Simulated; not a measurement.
Could ZnNi exist in this structure?

Plane-wave DFT with scalar-relativistic PAW potentials. The crystal relaxes under PBE to P4/mmm with a = 2.713 Å, c = 3.280 Å, 12.07 Å³/atom. No spin polarisation.

```yaml
crystal:
  lattice:
    - [2.71344, 0.00000, 0.00000]
    - [0.00000, 2.71344, 0.00000]
    - [0.00000, 0.00000, 3.27957]
  atoms:
    - { symbol: Zn, position: [0.50000, 0.50000, 0.50000] }
    - { symbol: Ni, position: [0.00000, 0.00000, 0.00000] }
```

Q: Test it against the elements, against displacements at the zone centre and against strain.

A:
- Energy over the elements: -0.251 eV/atom (PBE, standard states in the same functional, gases uncorrected)
- Optical modes at Γ: all 3 real, 223 to 266 cm⁻¹ (PBEsol, no gap at this level, so no LO-TO term)
- Least eigenvalue of the elastic tensor: 34 GPa (PBEsol, smearing 0.15 eV on a cell relaxed with it; where the run has no gap this value hangs on mesh and smearing)

It passes all three tests. So it is a local minimum against everything tried and bound against the elements. Modes at other wave vectors, other structures and decomposition into other compounds weren't tested here. The modes and the tensor belong to cells relaxed at their own level (11.48 Å³/atom for the tensor), not to the cell shown; modes and shear constants soften as a cell grows, so the larger cell shown may fail a test that the smaller one passes.

Cost: 7 timed runs behind this took 0.83 s to 4.5 min of wall time each (median 17 s), on 1 to 4 threads of Arm Neoverse N1 or Arm Neoverse V2 (where recorded). For example: PBE cell relaxation (2 atoms), 56 s on 2 threads; PBEsol phonon run, 2.2 min on one thread; PBEsol elastic-constant run (2 atoms), 4.5 min on one thread. This isn't a like-for-like benchmark. Some hosts were shared, so the times are rough. The program was a development build.
